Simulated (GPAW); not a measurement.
Runs of GPAW 26.7.0 on TiCo. Symmetry: Pm-3m, No. 221, cubic system. Conventional cell: a = 2.986 Å, b = 2.986 Å, c = 2.986 Å, α = 90.00°, β = 90.00°, γ = 90.00°. Around Co (site symmetry m-3m) lie 8 Ti at 2.59 Å. Around Ti (site symmetry m-3m) lie 8 Co at 2.59 Å. The cell comes from a database or a generator and needn't be the stable form of this composition.

```csv
level,gap on the mesh (eV),pressure (GPa),moment (μB),relaxed volume (Å³/atom)
PBEsol,none,0.0,0.60,12.67
PBEsol+D4,none,0.0,0.58,12.53
PBEsol+D3,none,-0.1,(a),12.30
PBEsol+D3(BJ)+ATM,none,-0.1,(b),12.32
PBEsol+D3(BJ),none,-0.1,0.54,12.23
```

Alike in all rows: task relaxation of cell and atoms; potentials or basis PAW data sets generated in the run's folder for this functional, pw; spin collinear, ferromagnetic start; cell relaxed; k mesh 9 × 9 × 9; cutoff (eV) 600; smearing fermi-dirac 0.05 eV.

Q: Estimate the missing entries.

A: (a) 0.55; (b) 0.56.

Caveats: each step starts from the last one's moments, so a moment once lost doesn't come back; the real-space grid changes only in steps as the cell moves; pairwise dispersion overbinds metals, which lowers pressure and volume (some runs).

A gap of «none» marks a metal or a gap under the smearing width.

Time and hardware: 5 timed runs behind this (inputs of 2 atoms) took 6.8 to 7.6 min of wall time each (median 7 min), on one thread of Intel Xeon at 2.5 GHz (Skylake/Cascade Lake). Among them: PBEsol+D4 cell relaxation, 6.9 min; PBEsol cell relaxation, 7.6 min. The times give a sense of scale, and aren't a controlled comparison. The hosts were shared with other jobs, which can slow a run.
